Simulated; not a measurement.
WN2: the effect of functional

WN2:

```
W N
1.0
     2.91641    0.00000    0.00000
    -1.45821    2.52569    0.00000
     0.00000    0.00000    3.90111
W N
1 2
Direct
  0.66667 0.33333 0.50000
  0.00000 0.00000 0.18175
  0.00000 0.00000 0.81825
```

The cell comes from a database or a generator and needn't be the stable form of this composition.

Alike in all runs:

- Program: an electronic-structure code
- Task: band structure
- Potentials or basis: all-electron LAPW, scalar-relativistic
- Basis error allowed: 0.002 eV/atom
- k mesh: 10 × 10 × 7
- Occupations: fermi-dirac, width 0.05 eV
- Spin: no spin polarisation

**Question.** One run gave: pressure -12.7 GPa; largest force 0.04 eV/Å. Which functional did it use?
A. PBEsol
B. LDA
C. r2SCAN

**Answer.** B.

```csv
functional,cutoff,pressure (GPa),largest force (eV/Å)
LDA,553 eV (chosen from the basis error),-12.7,0.04
PBEsol,551 eV (chosen from the basis error),-6.0,0.02
r2SCAN,551 eV (chosen from the basis error),-2.5,0.06
```

Runs at the PBE level aren't shown here.

Wall-clock times with 3 atoms in the input: LDA band structure, 42 s; PBEsol band structure, 44 s; r2SCAN band structure, 47 s. They ran on 2 threads of Arm Neoverse V1. The times give a sense of scale, and aren't a controlled comparison. The hosts were shared, so the times are rough. The program was a development build.
